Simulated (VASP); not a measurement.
**PtS: single point with PBEsol**

The system is PtS.

```
Pt S
1.0
     3.47405    0.00000    0.00000
     0.00000    3.47405    0.00000
     0.00000    0.00000    6.06830
Pt S
2 2
Cartesian
  1.7370 3.4741 3.0341
  3.4741 1.7370 0.0000
  3.4741 0.0000 4.5512
  0.0000 0.0000 1.5171
```

The cell comes from a database or a generator and needn't be the stable form of this composition.

```json
{"Program": "VASP 6.6.1", "Task": "single point", "Functional": "PBEsol", "Potentials or basis": "VASP PAW PBE potentials, release 64 (Pt, S)", "Cutoff": "520 eV", "k mesh": "10 × 10 × 6", "Occupations": "gaussian, width 0.5 eV", "Spin": "no spin polarisation", "Further INCAR settings": "ALGO = Normal; EDIFF = 1e-07"}
```

The pressure is 0.2 GPa and the band gap on the k mesh is 0.48 eV, direct.

Stress tensor (GPa, compression positive):
```
0.05 0.00 0.00
0.00 0.05 0.00
0.00 0.00 0.41
```

Levels at points of the mesh, in eV from the valence-band top:
| k point | band 14 | band 15 | band 16 | band 17 | band 18 | band 19 |
| --- | --- | --- | --- | --- | --- | --- |
| (0.00, 0.00, 0.00) | -1.95 | -1.86 | -1.45 | 3.53 | 3.53 | 3.73 |
| (0.50, 0.00, 0.00) | -0.94 | -0.44 | -0.33 | 1.26 | 2.70 | 2.85 |
| (0.50, 0.50, 0.00) | -1.92 | 0.00 | 0.00 | 0.48 | 1.16 | 4.35 |
| (0.00, 0.00, 0.50) | -2.02 | -0.31 | -0.31 | 1.50 | 1.50 | 5.74 |
| (0.50, 0.00, 0.50) | -1.90 | -1.86 | -0.53 | 2.18 | 3.57 | 3.76 |
| (0.50, 0.50, 0.50) | -1.12 | -0.21 | -0.21 | 1.72 | 1.72 | 3.27 |

It took 2 min on 1 thread of Intel(R) Xeon(R) Platinum 8259CL CPU @ 2.50GHz (Skylake/Cascade Lake), on a shared host, peak memory 0.25 GiB.

Caveat: the PAW data sets were made with another functional, which shifts forces and pressure a little; spin-orbit coupling is left out, which moves the levels of the heavy elements. A k mesh can miss the band edges.
